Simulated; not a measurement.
Input and command of a calculation (plane waves; scalar-relativistic PAW potentials unless the input names others):

```yaml
crystal:
  lattice:
    - [2.896151691, 0.0, 0.0]
    - [0.0, 2.896151691, 0.0]
    - [0.0, 0.0, 3.24217362]
  atoms:
    - { symbol: Zn, position: [0.5, 0.5, 0.5] }
    - { symbol: Pd, position: [0.0, 0.0, 0.0] }
basis:
  ecutwfc: 500
kpoints:
  mp_grid: { grid: [14, 14, 12] }
hamiltonian:
  xc: r2scan
  pseudopotentials: { kind: nc }
scf:
  occupations: { method: gaussian, width: 0.1 }
  max_iter: 60
output:
  forces: true
  eigenvalues: true
  stress: true
magnetization:
  spin_polarized: true
  spin_orbit: true
```

```bash
dft run input.yaml --threads 1 --pin off --max-ram 1331MiB --backend cpu --events-out ev --progress --plain --runs-dir out
```

Problem. What will the program do with this input?

Solution. The program refuses it, because of spin-orbit coupling on scalar files and without noncollinear: true (magnetization: not typed → {"spin_polarized": true, "spin_orbit": true}; hamiltonian.pseudopotentials: not typed → {"kind": "nc"}). Without those keys it is accepted.

Abridged log:
```
Error: 2 input errors — fix all and re-run
  1. inconsistent input (magnetization.spin_orbit, magnetization.noncollinear): true requires noncollinear: true — spin–orbit coupling acts on 2-spinor wavefunctions; set both flags
  2. inconsistent input (magnetization.spin_orbit, hamiltonian.pseudopotentials.kind): true requires a fully-relativistic hamiltonian.pseudopotentials.kind (nc_fr or paw_fr), or kind: all_electron without datasets and paw, which then solves Dirac's equation on LAPW. paw_fr resolves this project's PAW files (source: dft) by j as it reads them
```